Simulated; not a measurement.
# CuNiAu under changes of volume

One of the cells (13.801 Å³/atom); the others are scaled copies at fixed shape and fractional positions:

```
Au Cu Ni
1.0
     2.74582    0.00000    0.00000
    -1.37291    2.37795    0.00000
     0.00000    0.00000    6.34098
Au Cu Ni
1 1 1
Direct
  0.33333 0.66667 0.99786
  0.00000 0.00000 0.35092
  0.66667 0.33333 0.65122
```

The cell comes from a database or a generator and needn't be the stable form of this composition.

| Item | Value |
| --- | --- |
| Program | unnamed code |
| Functional | PBE |
| Potentials or basis | built-in PAW |
| Cutoff | 420 eV (not typed: the program's choice for these potentials) |
| k mesh | 11 × 11 × 4 |
| Occupations | fermi-dirac, width 0.05 eV |
| Spin | collinear spin, ferromagnetic start |
| Starting moments | [0.0, 0.6, 1.0] μB |

| volume (Å³/atom) | energy over the lowest point (meV/atom) | pressure (GPa) | largest force (eV/Å) |
| --- | --- | --- | --- |
| 12.973 | 33.69 | 12.8 | 0.087 |
| 13.249 | 15.66 | 8.4 | 0.069 |
| 13.525 | 4.70 | 4.5 | 0.051 |
| 13.801 | 0.00 | 1.1 | 0.033 |
| 14.077 | ? | ? | ? |
| 14.353 | 6.49 | -4.5 | 0.022 |
| 14.629 | 16.53 | -6.8 | 0.033 |

What does the run at 14.077 Å³/atom give?

Energy over the lowest point 0.81 meV/atom; pressure -1.9 GPa; largest force 0.024 eV/Å.

Worked out: A Birch-Murnaghan fit of order 3 (a polynomial in V^(-2/3)) to the other rows has its minimum at 13.89 Å³/atom with B0 = V·E''(V) = 155 GPa and B' = 5.2 at fixed shape and positions, which overstates the stiffness. It gives 0.80 meV/atom at 14.077 Å³/atom, against the run's 0.81, and -dE/dV = -1.9 GPa, against -1.9.

Energies are extrapolated to zero smearing.

Caveats: the starting moments weren't kept.

Run times: 7 timed runs behind this (PBE single point; inputs of 3 atoms) took 12 to 40 s of wall time each (median 13 s), on 2 threads of AMD EPYC 7R13 (Zen 3). Launch command: `dft run input.yaml --threads 2 --pin off --max-ram 5632MiB --backend cpu --events-out ev --progress --plain --runs-dir out`. The hosts were shared with other jobs. The program was a development build.
